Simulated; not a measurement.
Input and command of a calculation (plane waves; scalar-relativistic PAW potentials unless the input names others):

```yaml
crystal:
  lattice:
    - [0.0, 2.6767533813, 2.6767533813]
    - [2.6767533813, 0.0, 2.6767533813]
    - [2.6767533813, 2.6767533813, 0.0]
  atoms:
    - { symbol: Ge, position: [0.5, 0.5, 0.5] }
    - { symbol: Ge, position: [0.75, 0.75, 0.75] }
basis:
  ecutwfc: 420
kpoints:
  mp_grid: { grid: [14, 14, 14] }
hamiltonian:
  xc: pbe
scf:
  occupations: { method: fixed }
  mixing: { algorithm: anderson, beta: 0.001, ndim: 1 }
  max_iter: 50
output:
  forces: true
  eigenvalues: true
  stress: true
```

```bash
dft run input.yaml --threads 1 --pin off --max-ram 3072MiB --backend cpu --events-out ev --progress --plain --runs-dir out
```

Abridged log:
```
Basis set: ecut = 420 eV, 749 PW (Γ), exchange–correlation on 54×54×54 points (8 copies of the dense FFT grid, shifted against one another)
Bands: 18, of which v1, the nominal top of the filled ones, is band 14 counted from 1 (13 counted from 0)
Symmetry: 48 space group operations
k-points: 104 of 2744
SCF iter   1: F=—  HF=-8589.443401 eV  |F-HF|=—  |Δ(HF+E_count)|=         —  Δρ=9.78e-4  dr2=5.49e-4  ethr=1.77e-3  ⟨swp⟩=5.0  Hψ=7694  notcnv=0  defer=195
SCF iter   2: F=—  HF=-8589.442538 eV  |F-HF|=—  |Δ(HF+E_count)|=   8.62e-4  Δρ=9.10e-4  dr2=4.05e-4  ethr=1.96e-6  ⟨swp⟩=2.0  Hψ=4273  notcnv=0  defer=196
SCF iter   3: F=—  HF=-8589.442538 eV  |F-HF|=—  |Δ(HF+E_count)|=   2.54e-7  Δρ=9.09e-4  dr2=4.05e-4  ethr=1.45e-6  ⟨swp⟩=1.0  Hψ=1872  notcnv=0  defer=42
SCF iter   4: F=—  HF=-8589.442537 eV  |F-HF|=—  |Δ(HF+E_count)|=   1.17e-6  Δρ=9.08e-4  dr2=4.04e-4  ethr=1.44e-6  ⟨swp⟩=1.0  Hψ=1872  notcnv=0  defer=27
SCF iter   5: F=—  HF=-8589.442535 eV  |F-HF|=—  |Δ(HF+E_count)|=   1.44e-6  Δρ=9.08e-4  dr2=4.03e-4  ethr=1.44e-6  ⟨swp⟩=1.0  Hψ=1872  notcnv=0  defer=4
SCF iter   6: F=—  HF=-8589.442535 eV  |F-HF|=—  |Δ(HF+E_count)|=   7.57e-7  Δρ=9.07e-4  dr2=4.02e-4  ethr=1.44e-6  ⟨swp⟩=1.0  Hψ=1872  notcnv=0
SCF iter   7: F=—  HF=-8589.442533 eV  |F-HF|=—  |Δ(HF+E_count)|=   1.21e-6  Δρ=9.06e-4  dr2=4.02e-4  ethr=1.44e-6  ⟨swp⟩=1.0  Hψ=1872  notcnv=0
SCF iter   8: F=—  HF=-8589.442533 eV  |F-HF|=—  |Δ(HF+E_count)|=   7.28e-7  Δρ=9.05e-4  dr2=4.01e-4  ethr=1.43e-6  ⟨swp⟩=1.0  Hψ=1872  notcnv=0
   ...
SCF iter  43: F=—  HF=-8589.442524 eV  |F-HF|=—  |Δ(HF+E_count)|=   1.10e-6  Δρ=8.80e-4  dr2=3.76e-4  ethr=1.34e-6  ⟨swp⟩=1.0  Hψ=1872  notcnv=0
SCF iter  44: F=—  HF=-8589.442522 eV  |F-HF|=—  |Δ(HF+E_count)|=   1.21e-6  Δρ=8.79e-4  dr2=3.75e-4  ethr=1.34e-6  ⟨swp⟩=1.0  Hψ=1872  notcnv=0
SCF iter  45: F=—  HF=-8589.442521 eV  |F-HF|=—  |Δ(HF+E_count)|=   1.25e-6  Δρ=8.78e-4  dr2=3.74e-4  ethr=1.34e-6  ⟨swp⟩=1.0  Hψ=1872  notcnv=0
SCF iter  46: F=—  HF=-8589.442520 eV  |F-HF|=—  |Δ(HF+E_count)|=   1.12e-6  Δρ=8.77e-4  dr2=3.73e-4  ethr=1.34e-6  ⟨swp⟩=1.0  Hψ=1872  notcnv=0
SCF iter  47: F=—  HF=-8589.442519 eV  |F-HF|=—  |Δ(HF+E_count)|=   1.42e-6  Δρ=8.77e-4  dr2=3.73e-4  ethr=1.33e-6  ⟨swp⟩=1.0  Hψ=1872  notcnv=0
SCF iter  48: F=—  HF=-8589.442533 eV  |F-HF|=—  |Δ(HF+E_count)|=   1.44e-5  Δρ=8.76e-4  dr2=3.72e-4  ethr=1.33e-6  ⟨swp⟩=1.0  Hψ=4160  notcnv=0
SCF iter  49: F=—  HF=-8589.442533 eV  |F-HF|=—  |Δ(HF+E_count)|=   1.08e-7  Δρ=8.75e-4  dr2=3.71e-4  ethr=1.33e-6  ⟨swp⟩=1.0  Hψ=4160  notcnv=0
SCF iter  50: F=—  HF=-8589.442529 eV  |F-HF|=—  |Δ(HF+E_count)|=   3.57e-6  Δρ=8.75e-4  dr2=3.71e-4  ethr=1.33e-6  ⟨swp⟩=1.0  Hψ=4160  notcnv=0
Error: did not converge after 50 iterations: dr2 = 3.71e-4 (threshold 1.00e-7), under the density mixer `anderson`; at k-index 0, counted from 0 in this SCF's own list of k-points, the highest band that the last eigensolve's fill by count filled, 10.972256 eV, and the lowest that it left empty, 12.601694 eV, lay 1.629e0 eV apart, the closest at any k-point: where those lie closer than the levels still move from one iteration to the next, and no symmetry of the run holds them equal, such a fill need not settle, and opposed starting moments at zero total moment, or else a narrow smearing, may se ...
```

Q: What should be changed?

A: The fault is mixing far too weak (scf.mixing: not typed → {"algorithm": "anderson", "beta": 0.001, "ndim": 1}, the first being the value of the sound run). Setting it back cures it. The run stopped without converging. A reference run on usual settings, whose relaxation ended at this geometry, converged, and the end of its own relaxation has pressure 22.00 GPa, largest force 0.000 eV/Å, gap on the mesh 0.30 eV (its cell was held, or driven to that pressure on purpose).

It took 10 s on 1 thread of Arm Neoverse V2, on a shared host, peak memory 0.29 GiB.